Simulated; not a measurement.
## VRu: course of a relaxation

These are results of an electronic-structure code, DFT PBE, scalar-relativistic, plane waves, PAW, not measurements. Run with 420 eV cutoff, 14×14×14 k-mesh, Gaussian smearing of 0.10 eV, collinear spin.

What was changed: relaxed at 25 GPa.

Other phases may be more stable at this pressure.

Command:

```bash
dft run input.yaml --threads 1 --pin off --max-ram 1331MiB --backend cpu --events-out ev --progress --plain --runs-dir out
```

Input:

```yaml
crystal:
  lattice:
    - [2.9198472418, 0.0, 0.0]
    - [0.0, 2.9198472418, 0.0]
    - [0.0, 0.0, 2.9198472418]
  atoms:
    - { symbol: V, position: [0.5, 0.5, 0.5], spin: 0.41 }
    - { symbol: Ru, position: [0.0, 0.0, 0.0] }
basis:
  ecutwfc: 420
kpoints:
  mp_grid: { grid: [14, 14, 14] }
hamiltonian:
  xc: pbe
scf:
  occupations: { method: gaussian, width: 0.1 }
output:
  forces: true
  stress: true
  eigenvalues: true
  populations: true
magnetization:
  spin_polarized: true
relax:
  adjacent_minimum: "off"
  f_tol: 0.008
  max_steps: 50
  cell: { stress_tol: 0.08, p_target: 25.0 }
```

F is the free energy. Steps run on the plane waves of an earlier cell, but the last one, and at times one on the way, on a freshly chosen basis, so a repeated geometry can differ a little in energy. The relaxation lowers the enthalpy F + PV at the target pressure, so F itself can rise.

Steps:

| step | F − F(1) (eV) | largest force component (eV/Å) | V (Å³/atom) | P (GPa) |
| --- | --- | --- | --- | --- |
| 1 | 0.0000 | 0.000 | 12.447 | 26.10 |
| 2 | -0.0186 | 0.000 | 12.506 | 24.42 |
| 3 | -0.0123 | 0.000 | 12.485 | 25.00 |
| 4 | -0.0124 | 0.000 | 12.485 | 25.00 |

Relaxed structure:

```
CELL_PARAMETERS angstrom
2.92288 0.00000 0.00000
0.00000 2.92288 0.00000
0.00000 0.00000 2.92288
ATOMIC_POSITIONS crystal
V 0.50000 0.50000 0.50000
Ru 0.00000 0.00000 0.00000
```

Symmetry: Pm-3m, No. 221, cubic system. The conventional cell has a = 2.923 Å, b = 2.923 Å, c = 2.923 Å, α = 90.00°, β = 90.00°, γ = 90.00°. Around V (site symmetry m-3m) lie 8 Ru at 2.53 Å. Ru (site symmetry m-3m) has 8 V at 2.53 Å as nearest neighbours.

The run converged. The run took about 70 core-seconds.